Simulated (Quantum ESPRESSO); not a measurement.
## GeP under changes of volume

One of the cells (23.460 Å³/atom); the others are scaled copies at fixed shape and fractional positions:

```
CELL_PARAMETERS angstrom
0.00000 2.86269 2.86269
2.86269 0.00000 2.86269
2.86269 2.86269 0.00000
ATOMIC_POSITIONS crystal
Ge 0.00000 0.00000 0.00000
P 0.25000 0.25000 0.25000
```

The cell comes from a database or a generator and needn't be the stable form of this composition.

- Program: Quantum ESPRESSO 7.5
- Functional: PBE
- Potentials or basis: SSSP 1.3 efficiency PBE
- Cutoff: 748 eV
- Density cutoff: 5987 eV
- k mesh: 8 × 8 × 8
- Occupations: fermi-dirac, width 0.05 eV
- Spin: no spin polarisation

| volume (Å³/atom) | energy over the lowest point (meV/atom) | pressure (GPa) |
| --- | --- | --- |
| 22.052 | 11.64 | 3.1 |
| 22.521 | 4.44 | 1.9 |
| 22.990 | 0.62 | 0.7 |
| 23.460 | 0.00 | -0.3 |
| 23.929 | 2.45 | -1.3 |
| 24.398 | ? | ? |
| 24.867 | 15.52 | -3.0 |

Task: What does the run at 24.398 Å³/atom give?

Result: Energy over the lowest point 7.73 meV/atom; pressure -2.2 GPa.

Worked out: A Birch-Murnaghan fit of order 3 (a polynomial in V^(-2/3)) to the other rows has its minimum at 23.31 Å³/atom with B0 = V·E''(V) = 52 GPa (rough, since the energies scatter). It gives 7.66 meV/atom at 24.398 Å³/atom, against the run's 7.73, and -dE/dV = -2.2 GPa, against -2.2.

Energies are extrapolated to zero smearing.

Timing: 7 timed runs behind this (PBE single point; inputs of 2 atoms) took 18 to 28 s of wall time each (median 22 s), on one thread of Intel Xeon Platinum 8488C (Sapphire Rapids). Launch command: `OMP_NUM_THREADS=1 pw.x -in pw.in > pw.out`. The hosts were shared with other jobs.
